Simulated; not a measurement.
**ZnCdS₂: what symmetry allows forces and stress to be**

```
Zn Cd S
1.0
     4.28650    0.00000    0.00000
    -2.14325    3.71222    0.00000
     0.00000    0.00000    6.48963
Zn Cd S
1 1 2
Direct
  0.00000 0.00000 0.97035
  0.33333 0.66667 0.50784
  0.33333 0.66667 0.92570
  0.00000 0.00000 0.34812
```

Level of theory: DFT PBE, scalar-relativistic, plane waves, PAW.

Plane waves to 420 eV, a k mesh through Γ of 9×9×4 on the computed 4-atom cell and Gaussian smearing (0.02 eV); no spin polarisation.

This distorted cell has space group P3m1, with 6 operations.

Task: Without a calculation: in which directions can each atom feel a force?

Result: A force must be left unchanged by every operation that keeps its atom in place, so it lies in the space that those operations leave fixed. Atoms that the group maps onto each other feel forces of one size.
```json
{"atom": "Zn1", "site symmetry": "3m.", "operations at the site": "6", "equivalent to atom": "1", "allowed force (Cartesian)": "along (0.00, 0.00, 1.00)"}
{"atom": "Cd2", "site symmetry": "3m.", "operations at the site": "6", "equivalent to atom": "2", "allowed force (Cartesian)": "along (0.00, 0.00, 1.00)"}
{"atom": "S3", "site symmetry": "3m.", "operations at the site": "6", "equivalent to atom": "3", "allowed force (Cartesian)": "along (0.00, 0.00, 1.00)"}
{"atom": "S4", "site symmetry": "3m.", "operations at the site": "6", "equivalent to atom": "4", "allowed force (Cartesian)": "along (0.00, 0.00, 1.00)"}
```

That leaves 4 independent force components of 12, tied by 1 condition that the forces sum to zero, so 3 remain. A relaxation in this cell that keeps the symmetry moves the atoms in these directions alone.

Task: And the stress tensor?

Result: It must be invariant under the point group, which leaves 2 independent components: yz, xz, xy vanish; xx = yy.

Task: Do the computed values obey this?

Result: Yes. Forces (eV/Å):
```
Zn1  0.000  0.000  0.782
Cd2  0.000  0.000 -0.382
S3   0.000  0.000 -1.134
S4   0.000  0.000  0.733
```

Stress (GPa, compression positive, xx yy zz yz xz xy): -6.64 -6.64 -4.00 0.00 0.00 0.00. The program imposes the same operations on density, forces and stress, so this confirms the analysis and is no independent test of the calculation.

Time and hardware: the PBE single point behind this (4 atoms in its input) needed 16 s of wall time on one thread (processor not recorded). The program was a development build.
